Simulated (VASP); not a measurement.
**Ni2Ge: single point with PBE**

The system is Ni2Ge.

```
Ni Ge
1.0
     3.97981    0.00000    0.00000
    -1.98991    3.44662    0.00000
     0.00000    0.00000    5.02388
Ni Ge
4 2
Cartesian
  1.9899 1.1489 1.2560
  0.0000 2.2977 3.7679
  0.0000 0.0000 0.0000
  0.0000 0.0000 2.5119
  1.9899 1.1489 3.7679
  0.0000 2.2977 1.2560
```

The cell comes from a database or a generator and needn't be the stable form of this composition.

```json
{"Program": "VASP 6.6.1", "Task": "single point", "Functional": "PBE", "Potentials or basis": "VASP PAW PBE potentials, release 64 (Ni, Ge_d)", "Cutoff": "520 eV", "k mesh": "6 × 6 × 4", "Occupations": "gaussian, width 0.1 eV", "Spin": "collinear spin, typed start", "Starting moments": "[2.0, 2.0, 2.0, 2.0, 0.0, 0.0] μB"}
```

| Quantity | Value |
| --- | --- |
| Pressure | 7.6 GPa |
| Band gap on the k mesh | none (metal or under the smearing width) |
| Net moment | 0.00 μB per cell |
| Valence electrons inside the program's atomic spheres | Ni 9.56, 9.34; Ge 12.49 |

Stress tensor (GPa, compression positive):
```
7.87 0.00 0.00
0.00 7.87 0.00
0.00 0.00 7.12
```

Levels at points of the mesh, in eV from the Fermi level:
Spin up:
```
           k point  band 32  band 33  band 34  band 35  band 36  band 37
(0.00, 0.00, 0.00)    -0.56     0.17     2.22     2.75     2.75     2.92
(0.50, 0.00, 0.00)    -1.13    -0.95    -0.62    -0.49     0.70     1.79
(0.00, 0.00, 0.50)    -1.10     1.45     1.45     3.27     3.27     3.27
(0.50, 0.00, 0.50)    -1.16    -0.82    -0.82     0.93     0.93     2.57
```
Spin down:
```tsv
k point	band 30	band 31	band 32	band 33	band 34	band 35	band 36	band 37	band 38	band 39
(0.00, 0.00, 0.00)	-1.04	-0.56	-0.56	0.17	2.22	2.75	2.75	2.92	2.92	3.22
(0.50, 0.00, 0.00)	-1.28	-1.16	-1.13	-0.95	-0.62	-0.49	0.70	1.79	3.09	3.58
(0.00, 0.00, 0.50)	-1.10	-1.10	-1.10	1.46	1.46	3.27	3.27	3.27	3.27	4.47
(0.50, 0.00, 0.50)	-1.44	-1.16	-1.16	-0.82	-0.82	0.93	0.93	2.57	2.57	6.11
```

Run time: 3.8 min on 1 thread of Intel(R) Xeon(R) Platinum 8375C CPU @ 2.90GHz (Ice Lake) (shared host), peak memory 0.26 GiB.

Caveat: the starting moments collapsed, and a magnetic state may lie lower.
